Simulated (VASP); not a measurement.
# Cu2O (Cuprite) (Pn-3m) in VASP: notebook

One crystal, Cu2O (Cuprite), is run at these levels: PBE, PBEsol; tasks: band structure, density of states.

Program: VASP 6.6.1. These are calculated values, not measurements. Logs are shortened: lines on timing, memory, paths and dates and some standing lists are left out, and cuts for length are marked.

**Experimental background.**

From “Importance of surface oxygen vacancies for ultrafast hot carrier relaxation and transport in Cu2O”, 2021, arxiv:2103.03167, for a bulk crystal of Cu2O: band gap 2.17 eV (direct).

The runs below are set against these values where they give the same quantity.

**1. The structure**

The structure is cubic, space group Pn-3m (No. 224). The conventional cell has a = 4.260 Å, b = 4.260 Å, c = 4.260 Å, α = 90.00°, β = 90.00°, γ = 90.00°. Cu (site symmetry -3m) has 2 O at 1.84 Å as nearest neighbours. O (site symmetry -43m) has 4 Cu at 1.84 Å as nearest neighbours.

**2. Band structure, PBE**

Contents of POSCAR:

```
Cu2O
1.0
    4.2600000000      0.0000000000      0.0000000000
    0.0000000000      4.2600000000      0.0000000000
    0.0000000000      0.0000000000      4.2600000000
Cu O
4 2
Direct
    0.7500000000      0.2500000000      0.7500000000
    0.7500000000      0.7500000000      0.2500000000
    0.2500000000      0.7500000000      0.7500000000
    0.2500000000      0.2500000000      0.2500000000
    0.5000000000      0.5000000000      0.5000000000
    0.0000000000      0.0000000000      0.0000000000
```

Contents of INCAR.step1:

```
  PREC = Accurate
  ENCUT = 550
  EDIFF = 1E-6
  ISMEAR = -1
  SIGMA = 0.05
  LREAL = F
  LASPH = T
  NELM = 100
  ALGO = Normal
  ISIF = 2
  LWAVE = F
  LCHARG = T
  LMAXMIX = 4
  GGA = PE
  NBANDS = 37
```

Contents of KPOINTS.step1:

```
regular mesh
0
Gamma
  6 6 6
```

Contents of INCAR.step2:

```
  PREC = Accurate
  ENCUT = 550
  EDIFF = 1E-6
  ISMEAR = 0
  SIGMA = 0.05
  LREAL = F
  LASPH = T
  NELM = 100
  ALGO = Normal
  ISIF = 2
  LWAVE = F
  LCHARG = F
  LMAXMIX = 4
  GGA = PE
  NBANDS = 37
  ICHARG = 11
```

Contents of KPOINTS.step2:

```
path GXMGRX,MR
20
line-mode
reciprocal
 0.0000000000  0.0000000000  0.0000000000  G
 0.0000000000  0.5000000000  0.0000000000  X

 0.0000000000  0.5000000000  0.0000000000  X
 0.5000000000  0.5000000000  0.0000000000  M

 0.5000000000  0.5000000000  0.0000000000  M
 0.0000000000  0.0000000000  0.0000000000  G

 0.0000000000  0.0000000000  0.0000000000  G
 0.5000000000  0.5000000000  0.5000000000  R

 0.5000000000  0.5000000000  0.5000000000  R
 0.0000000000  0.5000000000  0.0000000000  X

 0.5000000000  0.5000000000  0.0000000000  M
 0.5000000000  0.5000000000  0.5000000000  R
```

Potentials or basis: VASP PAW PBE potentials, release 64 (Cu_GW, O_GW).

Started as:

```sh
$ cat potpaw_PBE.64/Cu_GW/POTCAR potpaw_PBE.64/O_GW/POTCAR > POTCAR
$ cp INCAR.step1 INCAR
$ cp KPOINTS.step1 KPOINTS
$ mpirun -np 1 vasp_std > vasp.out
$ cp INCAR.step2 INCAR
$ cp KPOINTS.step2 KPOINTS
$ mpirun -np 1 vasp_std > vasp.out
```

OUTCAR:

```text
PREC = Accurate
   ENCUT = 550
   EDIFF = 1E-6
   ISMEAR = 0
   LREAL = F
   LASPH = T
   NELM = 100
   ISIF = 2
   GGA = PE
   ICHARG = 11

 ion  position               nearest neighbor table
   1  0.750  0.250  0.750-   5 1.84   6 1.84
   2  0.750  0.750  0.250-   5 1.84   6 1.84
   3  0.250  0.750  0.750-   5 1.84   6 1.84
   4  0.250  0.250  0.250-   5 1.84   6 1.84
   5  0.500  0.500  0.500-   1 1.84   2 1.84   3 1.84   4 1.84
   6  0.000  0.000  0.000-   1 1.84   2 1.84   3 1.84   4 1.84

  LATTYP: Found a simple cubic cell.
 ALAT       =     4.2600000000

  Lattice vectors:

 A1 = (   4.2600000000,   0.0000000000,   0.0000000000)
 A2 = (   0.0000000000,   4.2600000000,   0.0000000000)
 A3 = (   0.0000000000,   0.0000000000,   4.2600000000)

Analysis of symmetry for initial positions (statically):
=====================================================================
 Subroutine PRICEL returns:
 Original cell was already a primitive cell.

 Routine SETGRP: Setting up the symmetry group for a
 simple cubic supercell.

 Subroutine GETGRP returns: Found 48 space group operations
 (whereof 24 operations were pure point group operations)
 out of a pool of 48 trial point group operations.

The static configuration has the point symmetry T_d .
 The point group associated with its full space group is O_h .

Analysis of symmetry for dynamics (positions and initial velocities):
=====================================================================
 Subroutine PRICEL returns:
 Original cell was already a primitive cell.

 Routine SETGRP: Setting up the symmetry group for a
 simple cubic supercell.

 Subroutine GETGRP returns: Found 48 space group operations
 (whereof 24 operations were pure point group operations)
 out of a pool of 48 trial point group operations.

The dynamic configuration has the point symmetry T_d .
 The point group associated with its full space group is O_h .

 Subroutine INISYM returns: Found 48 space group operations
 (whereof 24 operations are pure point group operations),
 and found     1 'primitive' translations

----------------------------------------------------------------------------------------

                                     Primitive cell

  volume of cell :      77.3088

  direct lattice vectors                    reciprocal lattice vectors
     4.260000000  0.000000000  0.000000000     0.234741784  0.000000000  0.000000000
     0.000000000  4.260000000  0.000000000     0.000000000  0.234741784  0.000000000
     0.000000000  0.000000000  4.260000000     0.000000000  0.000000000  0.234741784

  length of vectors
     4.260000000  4.260000000  4.260000000     0.234741784  0.234741784  0.234741784

  position of ions in fractional coordinates (direct lattice)
     0.750000000  0.250000000  0.750000000
     0.750000000  0.750000000  0.250000000
     0.250000000  0.750000000  0.750000000
     0.250000000  0.250000000  0.250000000
     0.500000000  0.500000000  0.500000000
     0.000000000  0.000000000  0.000000000

  ion indices of the primitive-cell ions
   primitive index   ion index
                 1           1
                 2           2
                 3           3
                 4           4
                 5           5
                 6           6

----------------------------------------------------------------------------------------

 KPOINTS: path GXMGRX,MR

Interpolating k-points between supplied coordinates.

 Line segments in fractional coordinates (reciprocal lattice):
    0.000000  0.000000  0.000000  ...  0.000000  0.500000  0.000000
    0.000000  0.500000  0.000000  ...  0.500000  0.500000  0.000000
    0.500000  0.500000  0.000000  ...  0.000000  0.000000  0.000000
    0.000000  0.000000  0.000000  ...  0.500000  0.500000  0.500000
    0.500000  0.500000  0.500000  ...  0.000000  0.500000  0.000000
    0.500000  0.500000  0.000000  ...  0.500000  0.500000  0.500000

 Generated    20 points on each line segment, for a total of    120 k-points:

 Following reciprocal coordinates:
            Coordinates               Weight
  0.000000  0.000000  0.000000      0.008333
  0.000000  0.026316  0.000000      0.008333
  0.000000  0.052632  0.000000      0.008333
  0.000000  0.078947  0.000000      0.008333
  0.000000  0.105263  0.000000      0.008333
  0.000000  0.131579  0.000000      0.008333
[... 16 lines left out ...]
  0.052632  0.500000  0.000000      0.008333
  0.078947  0.500000  0.000000      0.008333
 [... further k-points ...]
   k-points           NKPTS =    120   k-points in BZ     NKDIM =    120   number of bands    NBANDS=     37
   number of dos      NEDOS =    301   number of ions     NIONS =      6
   total plane-waves  NPLWV =  46656
   dimension x,y,z NGX =    36 NGY =   36 NGZ =   36
   dimension x,y,z NGXF=    72 NGYF=   72 NGZF=   72
   ions per type =               4   2
   NGX,Y,Z   is equivalent  to a cutoff of  14.05, 14.05, 14.05 a.u.
[... 40 lines left out ...]
   LEPSILON=     F    determine dielectric tensor
   LRPA    =     F    only Hartree local field effects (RPA)
 non-spin polarized calculation
 Gauss-broadening in eV      SIGMA  =   0.05
  energy-cutoff  :      550.00
  volume of cell :       77.31
 maximum number of plane-waves:      2301
 NGX is ok and might be reduce to    36

 number of electron      55.9999982 magnetization

 Free energy of the ion-electron system (eV)
  ---------------------------------------------------
  ext. energy  EPLUGINS =         0.00000000
  ---------------------------------------------------
  free energy    TOTEN  =       -26.89721840 eV

  energy without entropy =      -26.89721840  energy(sigma->0) =      -26.89721840

 E-fermi :   3.6580     XC(G=0): -11.1627

 val. band max:        3.4124526576   @ k =   0.0000   0.0000   0.0000
 cond. band min:       3.9486118606   @ k =   0.0000   0.0000   0.0000
 fundamental gap:      0.5361592030
 Fermi energy:         3.6579525307

 k-point     1 :       0.0000    0.0000    0.0000
  band No.  band energies     occupation
      1     -16.7854      2.00000
      2     -16.0472      2.00000
      3      -3.8639      2.00000
      4      -3.8639      2.00000
      5      -3.8639      2.00000
      6      -1.4656      2.00000
[... 29 lines left out ...]
     36      12.7138      0.00000
     37      12.7179      0.00000

 k-point     2 :       0.0000    0.0263    0.0000
  band No.  band energies     occupation
      1     -16.7841      2.00000
      2     -16.0484      2.00000
      3      -3.8621      2.00000
      4      -3.8613      2.00000
      5      -3.8613      2.00000
      6      -1.5269      2.00000
[... 29 lines left out ...]
     36      12.6943      0.00000
     37      12.6989      0.00000

 k-point     3 :       0.0000    0.0526    0.0000
  band No.  band energies     occupation
      1     -16.7802      2.00000
      2     -16.0521      2.00000
      3      -3.8570      2.00000
      4      -3.8535      2.00000
      5      -3.8535      2.00000
      6      -1.6099      2.00000
[... 29 lines left out ...]
     36      12.6380      0.00000
     37      12.6391      0.00000

 k-point     4 :       0.0000    0.0789    0.0000
  band No.  band energies     occupation
      1     -16.7739      2.00000
      2     -16.0582      2.00000
      3      -3.8484      2.00000
      4      -3.8405      2.00000
      5      -3.8405      2.00000
      6      -1.6982      2.00000
[... 29 lines left out ...]
     36      12.5508      0.00000
     37      12.5508      0.00000
[... 683 lines left out ...]
      1     -16.4129      2.00000
      2     -16.4129      2.00000
      3      -3.2860      2.00000
      4      -3.2860      2.00000
      5      -3.1603      2.00000
      6      -3.1603      2.00000
[... 29 lines left out ...]
     36      11.0726      0.00000
     37      12.7368      0.00000

 k-point    23 :       0.0526    0.5000    0.0000
  band No.  band energies     occupation
      1     -16.4125      2.00000
      2     -16.4125      2.00000
      3      -3.3414      2.00000
      4      -3.3414      2.00000
      5      -3.1118      2.00000
      6      -3.1118      2.00000
[... 29 lines left out ...]
     36      11.0321      0.00000
     37      12.8523      0.00000

 k-point    24 :       0.0789    0.5000    0.0000
  band No.  band energies     occupation
      1     -16.4117      2.00000
      2     -16.4117      2.00000
      3      -3.3996      2.00000
      4      -3.3996      2.00000
      5      -3.0652      2.00000
      6      -3.0652      2.00000
[... 29 lines left out ...]
     36      10.9777      0.00000
     37      13.0281      0.00000

 [... further k-points ...]

------------------------ aborting loop because EDIFF is reached ----------------------------------------

  FORCE on cell =-STRESS in cart. coord.  units (eV):
  Direction    XX          YY          ZZ          XY          YZ          ZX
  --------------------------------------------------------------------------------------
  -------------------------------------------------------------------------------------
  Total       16.8353220     16.8353220     16.8353220      0.0000000      0.0000000     -0.0000000
  in kB      348.9018029    348.9018029    348.9018029      0.0000000      0.0000000     -0.0000000
  external PRESSURE =     348.9018029 kB  Pullay stress =       0.0000000 kB

 VOLUME and BASIS-vectors are now :
 -----------------------------------------------------------------------------
  energy-cutoff  :      550.00
  volume of cell :       77.31
      direct lattice vectors                 reciprocal lattice vectors
     4.260000000  0.000000000  0.000000000     0.234741784  0.000000000  0.000000000
     0.000000000  4.260000000  0.000000000     0.000000000  0.234741784  0.000000000
     0.000000000  0.000000000  4.260000000     0.000000000  0.000000000  0.234741784

 POSITION                                       TOTAL-FORCE (eV/Angst)
 -----------------------------------------------------------------------------------
      3.19500      1.06500      3.19500        -0.000000     -0.000000     -0.000000
      3.19500      3.19500      1.06500         0.000000     -0.000000      0.000000
      1.06500      3.19500      3.19500         0.000000      0.000000     -0.000000
      1.06500      1.06500      1.06500         0.000000     -0.000000      0.000000
      2.13000      2.13000      2.13000         0.000000      0.000000      0.000000
      0.00000      0.00000      0.00000         0.000000      0.000000      0.000000
 -----------------------------------------------------------------------------------
    total drift:                                0.000000      0.000000      0.000000

  FREE ENERGIE OF THE ION-ELECTRON SYSTEM (eV)
  ---------------------------------------------------
  free  energy   TOTEN  =       -26.8972183985 eV

  energy  without entropy=      -26.8972183985  energy(sigma->0) =      -26.89721840
```

Wall time 2.1 min (1 thread of Intel Xeon 6975P-C (Granite Rapids), shared host); peak memory 0.41 GiB.

Results:

| Quantity | Value |
| --- | --- |
| Band gap on the k mesh | 0.54 eV, direct |
| Band gap along the path | 0.54 eV, direct |

Levels at the corners of the path, in eV from the valence-band top:
```csv
point,band 25,band 26,band 27,band 28,band 29,band 30,band 31,band 32
Γ,-1.56,0.00,0.00,0.00,0.54,1.24,1.24,7.94
X,-1.20,-1.20,-0.39,-0.39,2.26,2.26,4.23,4.23
X,-1.20,-1.20,-0.39,-0.39,2.26,2.26,4.23,4.23
M,-1.21,-1.21,-0.66,-0.66,1.92,1.92,3.85,3.85
M,-1.21,-1.21,-0.66,-0.66,1.92,1.92,3.85,3.85
Γ,-1.56,0.00,0.00,0.00,0.54,1.24,1.24,7.94
Γ,-1.56,0.00,0.00,0.00,0.54,1.24,1.24,7.94
R,-0.99,-0.57,-0.57,-0.57,2.45,2.45,2.45,4.89
R,-0.99,-0.57,-0.57,-0.57,2.45,2.45,2.45,4.89
X,-1.20,-1.20,-0.39,-0.39,2.26,2.26,4.23,4.23
M,-1.21,-1.21,-0.66,-0.66,1.92,1.92,3.85,3.85
R,-0.99,-0.57,-0.57,-0.57,2.45,2.45,2.45,4.89
```

Caveat: the log is that of the step along the path at fixed density, whose energy, stress, charges and moments have no meaning.

**3. Density of states, PBEsol (volume scaled by 0.8)**

Contents of run.py:

```python
from ase.calculators.vasp import Vasp
from ase.dft.dos import DOS
from ase.io import read

atoms = read('Cu2O.xyz')
calc = Vasp(
    directory='calc',
    xc='pbesol',
    pp='PBE',
    setups='recommended',
    pp_version='54',
    prec='Accurate',
    encut=520,
    ediff=1e-06,
    ismear=0,
    sigma=0.05,
    lreal=False,
    lasph=True,
    nelm=80,
    algo='Normal',
    isif=2,
    lwave=False,
    lcharg=False,
    lmaxmix=4,
    lorbit=11,
    kpts=[6, 6, 6],
    gamma=True,
    nbands=37,
)
atoms.calc = calc

print('energy (eV):', atoms.get_potential_energy())
print('free energy (eV):', atoms.get_potential_energy(force_consistent=True))
print('forces (eV/A):')
print(atoms.get_forces())
print('stress (eV/A^3, Voigt):', atoms.get_stress())
print('Fermi level (eV):', calc.get_fermi_level())
dos = DOS(calc, width=0.1, window=(-10, 10), npts=201)
print('E - E_F (eV), DOS (1/eV)')
for e, g in zip(dos.get_energies(), dos.get_dos()):
    print(f'{e:8.3f} {g:10.4f}')
```

Contents of Cu2O.xyz:

```xyz
6
Lattice="3.9546336862 0.0000000000 0.0000000000 0.0000000000 3.9546336862 0.0000000000 0.0000000000 0.0000000000 3.9546336862" Properties=species:S:1:pos:R:3 pbc="T T T"
Cu     2.9659752646      0.9886584216      2.9659752646
Cu     2.9659752646      2.9659752646      0.9886584216
Cu     0.9886584216      2.9659752646      2.9659752646
Cu     0.9886584216      0.9886584216      0.9886584216
O      1.9773168431      1.9773168431      1.9773168431
O      0.0000000000      0.0000000000      0.0000000000
```

Potentials or basis: VASP PAW PBE potentials, release 54 (Cu, O).

Started as:

```sh
$ python run.py
```

Wall time 32 s (1 thread of AMD EPYC 9R45 (Zen 5), shared host); peak memory 0.15 GiB.

The run converged. Its results:

* Free energy: -28.4139 eV
* Pressure: 42.7 GPa
* Band gap on the k mesh: 0.30 eV, direct
* Valence electrons inside the program's atomic spheres: Cu 10.31; O 5.16

Levels at points of the mesh, in eV from the valence-band top:
| k point | band 25 | band 26 | band 27 | band 28 | band 29 | band 30 | band 31 | band 32 |
| --- | --- | --- | --- | --- | --- | --- | --- | --- |
| (0.00, 0.00, 0.00) | -2.19 | 0.00 | 0.00 | 0.00 | 0.30 | 0.30 | 1.15 | 9.26 |
| (0.50, 0.00, 0.00) | -1.64 | -1.64 | -0.57 | -0.57 | 2.85 | 2.85 | 4.07 | 4.07 |
| (0.50, 0.50, 0.00) | -1.67 | -1.67 | -0.92 | -0.92 | 1.98 | 1.98 | 4.29 | 4.29 |
| (0.50, 0.50, 0.50) | -1.24 | -0.79 | -0.79 | -0.79 | 2.00 | 2.00 | 2.00 | 5.70 |

States per cell in windows of 0.5 eV (zero at the valence-band top; states under -8 eV left out):
| from (eV) | total | Cu1_d | Cu2_d | Cu3_d | Cu4_d | O5_p | O6_p |
| --- | --- | --- | --- | --- | --- | --- | --- |
| -8.0 | 1.26 | 0.07 | 0.07 | 0.07 | 0.07 | 0.31 | 0.31 |
| -7.5 | 3.31 | 0.14 | 0.14 | 0.14 | 0.14 | 0.85 | 0.85 |
| -7.0 | 0.39 | 0.01 | 0.01 | 0.01 | 0.01 | 0.11 | 0.11 |
| -6.5 | 0.24 | 0.01 | 0.01 | 0.01 | 0.01 | 0.07 | 0.07 |
| -6.0 | 0.25 | 0.03 | 0.03 | 0.03 | 0.03 | 0.02 | 0.02 |
| -5.5 | 0.49 | 0.06 | 0.06 | 0.06 | 0.06 | 0.01 | 0.01 |
| -5.0 | 1.22 | 0.19 | 0.19 | 0.19 | 0.19 | 0.01 | 0.01 |
| -4.5 | 3.56 | 0.69 | 0.69 | 0.69 | 0.69 | 0.01 | 0.01 |
| -4.0 | 2.33 | 0.49 | 0.49 | 0.49 | 0.49 | 0.02 | 0.02 |
| -3.5 | 8.50 | 1.91 | 1.91 | 1.91 | 1.91 | 0.04 | 0.04 |
| -3.0 | 9.38 | 2.22 | 2.22 | 2.22 | 2.22 | 0.03 | 0.03 |
| -2.5 | 6.03 | 1.41 | 1.41 | 1.41 | 1.41 | 0.07 | 0.07 |
| -2.0 | 3.39 | 0.67 | 0.67 | 0.67 | 0.67 | 0.21 | 0.21 |
| -1.5 | 0.86 | 0.15 | 0.15 | 0.15 | 0.15 | 0.04 | 0.04 |
| -1.0 | 3.12 | 0.55 | 0.55 | 0.55 | 0.55 | 0.17 | 0.17 |
| -0.5 | 0.83 | 0.14 | 0.14 | 0.14 | 0.14 | 0.06 | 0.06 |
| 0.0 | 0.04 | 0.00 | 0.00 | 0.00 | 0.00 | 0.00 | 0.00 |
| 0.5 | 0.04 | 0.00 | 0.00 | 0.00 | 0.00 | 0.00 | 0.00 |
| 1.0 | 0.12 | 0.01 | 0.01 | 0.01 | 0.01 | 0.00 | 0.00 |
| 1.5 | 0.37 | 0.03 | 0.03 | 0.03 | 0.03 | 0.02 | 0.02 |
| 2.0 | 1.84 | 0.15 | 0.15 | 0.15 | 0.15 | 0.10 | 0.10 |
| 2.5 | 1.57 | 0.10 | 0.10 | 0.10 | 0.10 | 0.13 | 0.13 |
| 3.0 | 1.15 | 0.09 | 0.09 | 0.09 | 0.09 | 0.11 | 0.11 |
| 3.5 | 0.69 | 0.04 | 0.04 | 0.04 | 0.04 | 0.09 | 0.09 |
| 4.0 | 0.76 | 0.04 | 0.04 | 0.04 | 0.04 | 0.07 | 0.07 |
| 4.5 | 0.69 | 0.04 | 0.04 | 0.04 | 0.04 | 0.04 | 0.04 |
| 5.0 | 0.62 | 0.03 | 0.03 | 0.03 | 0.03 | 0.03 | 0.03 |
| 5.5 | 0.73 | 0.04 | 0.04 | 0.04 | 0.04 | 0.05 | 0.05 |
| 6.0 | 0.97 | 0.04 | 0.04 | 0.04 | 0.04 | 0.04 | 0.04 |
| 6.5 | 0.43 | 0.02 | 0.02 | 0.02 | 0.02 | 0.02 | 0.02 |
| 7.0 | 0.61 | 0.02 | 0.02 | 0.02 | 0.02 | 0.01 | 0.01 |
| 7.5 | 0.84 | 0.03 | 0.03 | 0.03 | 0.03 | 0.02 | 0.02 |

Caveat: the PAW data sets were made with another functional, which shifts forces and pressure a little.

**4. The reference run**

An earlier run on the cell as given: functional PBE; potentials or basis VASP PAW PBE potentials, release 64 (Cu, O); cutoff 520 eV; k mesh 6 × 6 × 6; occupations fermi-dirac, width 0.05 eV; no spin polarisation.

- Pressure: 4.0 GPa
- Band gap on the k mesh: 0.54 eV, direct

**5. Summary**

| task | level | potentials or basis | cell | cutoff (eV) | smearing | gap on the mesh (eV) | pressure (GPa) |
| --- | --- | --- | --- | --- | --- | --- | --- |
| band structure | PBE | VASP PAW PBE potentials, release 64 (Cu_GW, O_GW) | as given | 550 | fermi-dirac 0.05 eV | 0.54 | - |
| density of states | PBEsol | VASP PAW PBE potentials, release 54 (Cu, O) | volume scaled by 0.8 | 520 | gaussian 0.05 eV | 0.30 | 42.7 |
| single point | PBE | VASP PAW PBE potentials, release 64 (Cu, O) | as given | 520 | fermi-dirac 0.05 eV | 0.54 | 4.0 |

Alike in all rows: no spin polarisation; k mesh 6 × 6 × 6.

Caveats: the PAW data sets were made with another functional, which shifts forces and pressure a little (some runs).

Total energies depend on the potentials used, so only differences within one code and one set of settings carry meaning.

**6. Against experiment**

Step 2. A measured gap of Cu2O is 2.17 eV (direct; quoted in “Importance of surface oxygen vacancies for ultrafast hot carrier relaxation and transport in Cu2O”, 2021, arxiv:2103.03167); the calculated 0.54 eV misses it by -1.63 eV. So large a miss can be the level of theory's own, or it may mean another phase, state or a wrong row. The value is that of PBE, without temperature or zero-point motion. Semilocal functionals fall short of measured gaps as a rule.
